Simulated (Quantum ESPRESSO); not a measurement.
# ErBi under changes of volume

One of the cells (29.590 Å³/atom); the others are scaled copies at fixed shape and fractional positions:

```xyz
2
Lattice="0.0000 3.0930 3.0930 3.0930 0.0000 3.0930 3.0930 3.0930 0.0000" Properties=species:S:1:pos:R:3 pbc="T T T"
Bi    0.0000    0.0000    0.0000
Er    3.0930    3.0930    3.0930
```

* Program: Quantum ESPRESSO 7.5
* Functional: PBEsol
* Potentials or basis: SSSP 1.3 efficiency PBE
* Cutoff: 748 eV
* Density cutoff: 5987 eV
* k mesh: 8 × 8 × 8
* Occupations: fermi-dirac, width 0.05 eV
* Spin: collinear spin, ferromagnetic start
* Starting moments: [0.0, 3.0] μB

```csv
volume (Å³/atom),energy over the lowest point (meV/atom),pressure (GPa),moment (μB per cell)
27.814,75.88,5.6,2.66
28.406,184.07,4.0,2.64
28.998,585.49,2.7,0.02
29.590,?,?,?
30.181,0.00,0.6,2.69
31.365,575.86,-1.2,0.03
```

**Question.** What does the run at 29.590 Å³/atom give?

**Answer.** Energy over the lowest point 34.74 meV/atom; pressure 1.7 GPa; moment 2.65 μB per cell.

The energies don't lie on one smooth curve, so no fit is given. The run at 28.998 Å³/atom lies farthest off, from a change of basis, grid or state.

Energies are extrapolated to zero smearing.

Caveats: the potentials were made for another functional, which shifts forces and pressure; the magnetic or orbital state may not be the lowest; without U or exact exchange the f levels are misplaced, which can close gaps and shift moments and volumes.

Run times: 6 timed runs behind this (PBEsol single point; inputs of 2 atoms) needed 4.3 to 7.3 min of wall time each (median 6.5 min), on 2 MPI ranks of Arm Neoverse V2. Launch command: `OMP_NUM_THREADS=1 mpirun -n 2 pw.x -nk 2 -in pw.in > pw.out`. The hosts were shared with other jobs.
